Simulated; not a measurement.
# What DFT gives for Lu2Si2O7

```
Lu Si O
1.0
     3.41750    4.46519    0.00000
     3.41750   -4.46519    0.00000
     0.98930    0.00000   -4.65827
Lu Si O
2 2 7
Direct
  0.30718 0.69282 0.00000
  0.69282 0.30718 0.00000
  0.21960 0.21960 0.58790
  0.78040 0.78040 0.41210
  0.00000 0.00000 0.50000
  0.38320 0.38320 0.28440
  0.61680 0.61680 0.71560
  0.38770 0.08570 0.78000
  0.91430 0.61230 0.22000
  0.61230 0.91430 0.22000
  0.08570 0.38770 0.78000
```

Level: PBE, spin-orbit coupling; 420 eV; 4×4×4 Γ-centred mesh; fermi-dirac occupations (width 0.1 eV); the program, fixed geometry.

The state carries no moments; the state need not be the lowest.

Problem. What is the band gap?

Solution. The gap is 4.60 eV, direct at the points sampled.

Problem. Is the cell too large or too small?

Solution. The pressure is -0.5 GPa (compression positive), so with the atoms held at these fractions the cell is close to zero pressure.

Problem. Which orbitals make up the band edges?

Solution. Within 0.7 eV of the edges, the states project mainly on O p (81 %) and Lu f (15 %) below the gap and on Lu s (51 %), O s (20 %) and Lu d (14 %) above it.

Problem. Which element gives electrons and which takes them?

Solution. Bader charges in e: Lu +2.22, Si +3.26, O -1.68 to -1.54. In the mean Si gives up most and O takes most.

Origin: a database entry at a rescaled volume.

The run behind this (11 atoms in its input) took 3.8 min on 4 threads (processor not recorded). The program was a development build.
